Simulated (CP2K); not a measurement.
Runs of CP2K 2026.2 on SiC (Moissanite 6H). The structure is hexagonal, space group P6_3mc (No. 186). The conventional cell has a = 3.095 Å, b = 3.095 Å, c = 15.170 Å, α = 90.00°, β = 90.00°, γ = 120.00°. Around Si (site symmetry 3m) lie 4 C at 1.90 Å. Around Si (site symmetry 3m) lie 4 C at 1.90 Å. Si (site symmetry 3m) has 4 C at 1.90 Å as nearest neighbours. C (site symmetry 3m) has 4 Si at 1.90 Å as nearest neighbours. C (site symmetry 3m) is surrounded by 4 Si at 1.90 Å. C (site symmetry 3m) has 4 Si at 1.90 Å as nearest neighbours. 

```tsv
potentials or basis	quickstep method	MIXING ALPHA	CUTOFF of the grids	gap on the mesh (eV)	pressure (GPa)	largest force (eV/Å)
POTENTIAL_UZH Si GTH-PBE-q4, C GTH-PBE-q4; TZVP-MOLOPT-PBE-GTH basis	GPW	0.4	450 Ry	(a)	(d)	0.14
all electrons (GAPW); pob-TZVP-rev2 basis	GAPW	0.2	500 Ry	2.03	(b)	0.16
POTENTIAL_UZH Si GTH-PBE-q4, C GTH-PBE-q4; DZVP-MOLOPT-PBE-GTH basis	GPW	0.4	450 Ry	2.26	-0.4	0.14
POTENTIAL_UZH Si GTH-PBE-q4, C GTH-PBE-q4; ccGRB-D basis	GPW	0.4	450 Ry	2.06	7.0	0.14
POTENTIAL_UZH Si GTH-PBE-q4, C GTH-PBE-q4; TZV2P-MOLOPT-PBE-GTH basis	GPW	0.4	450 Ry	2.09	-1.1	(c)
```

Alike in all rows: task band structure; level PBE; no spin polarisation; cell as given; k mesh 8 × 8 × 2; smearing fermi-dirac 0.05 eV.

Problem. Estimate the missing entries.

Solution. (a) 2.21; (b) 5.7; (c) 0.15; (d) -0.3.

Caveats: the basis of atomic orbitals isn't converged, which shifts pressures, moduli and gaps.

The runs don't all hold the same shells in valence.

Time and hardware: 5 timed runs behind this (PBE band structure; inputs of 12 atoms) took 78 s to 7.2 min of wall time each (median 2.3 min), on one thread of Arm Neoverse V2. Launch command: `OMP_NUM_THREADS=1 cp2k.psmp -i sic_bands.inp -o sic_bands.out`. The hosts were shared with other jobs.
